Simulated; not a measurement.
Write a Python script for the program, Python API that makes a phonon calculation by linear response of HfPd₃, space group Pm-3m. Settings: PBEsol, PAW, cutoff 550 eV, 8×8×8 k-points, cold smearing of 0.15 eV.

```
Hf Pd
1.0
     3.97857    0.00000    0.00000
     0.00000    3.97857    0.00000
     0.00000    0.00000    3.97857
Hf Pd
1 3
Direct
  0.00000 0.00000 0.00000
  0.50000 0.50000 0.00000
  0.50000 0.00000 0.50000
  0.00000 0.50000 0.50000
```

`dfpt_hfpd3.py`:
```python
"""Zone-centre and zone-boundary phonons of HfPd3 by linear response."""

from dataclasses import dataclass
from pathlib import Path
import warnings

import dft as az
import numpy as np


@dataclass(frozen=True)
class Settings:
    ecut: int = 550
    smearing: str = "cold"
    smearing_width: float = 0.15
    mesh: tuple[int, ...] = (8, 8, 8)


cfg = Settings()


def main() -> None:
    warnings.simplefilter("ignore", az.DeckWarning)

    vectors = np.array([
        [3.97857125, 0.0, 0.0],
        [0.0, 3.97857125, 0.0],
        [0.0, 0.0, 3.97857125],
    ])
    system = (
        az.Lattice.of(vectors)
        .atom("Hf", (0.0, 0.0, 0.0))
        .atom("Pd", (0.5, 0.5, 0.0))
        .atom("Pd", (0.5, 0.0, 0.5))
        .atom("Pd", (0.0, 0.5, 0.5))
    )

    calculation = (
        system.calculation()
        .functional(az.Functional.PBESOL)
        .pseudopotentials("paw")
        .basis(cfg.ecut)
        .occupations(cfg.smearing, width=cfg.smearing_width)
        .kpoints(*cfg.mesh)
        .phonons("dfpt", points=[(0, 0, 0), (0.5, 0, 0), (0, 0, 0.5)])
    )
    res = calculation.run(threads=1, pin="off", runs_dir="runs")
    ph = res.phonons

    for q in ph.qpoints:
        print("q =", np.round(q.q_frac, 3), "1/cm:", " ".join(f"{w:.1f}" for w in q.omega_inv_cm))


if __name__ == "__main__":
    main()
```

Running `python dfpt_hfpd3.py` prints:
```text
RunWarning: eigensolver did not converge (k=0): 1 band(s) unlocked after 20 sweeps at ethr=1.36e-12 eV (storage-precision floor; scheduled 1.00e-12 eV) (lowest unlocked band 47, counted from 0; max residual 8.07e-4 eV among the unlocked bands, 8.07e-4 eV over every band); it also stands for any lines of this kind, at [...]
q = [0. 0. 0.] 1/cm: -0.0 -0.0 0.0 110.7 110.7 110.7 146.2 146.2 146.2 197.3 197.3 197.3
q = [0.5 0.  0. ] 1/cm: 94.4 94.4 110.3 110.3 141.8 143.3 143.3 147.5 164.0 166.4 186.2 186.2
q = [0.  0.  0.5] 1/cm: 94.4 94.4 110.3 110.3 141.8 143.3 143.3 147.5 164.0 166.4 186.2 186.2
```
(Warnings from the package without file and line, shortened.)

Notes:
- The cell isn't relaxed first, so the values belong to this volume.
- Spin-orbit coupling, which matters for elements this heavy, is left out.
- The structure comes from a database of computed cells and needn't be a stable or known phase.
- The structure is taken as given; imaginary modes can come from an unrelaxed or unstable start. Phonons of metals also depend on mesh and smearing.
- The script silences the warnings on its input, which a real study should read.
- It ran for 15 min on 1 thread of Arm Neoverse V2, on a shared host, peak memory 1.6 GiB.

(Lines on the test bed's own set-up are left out of the output.)
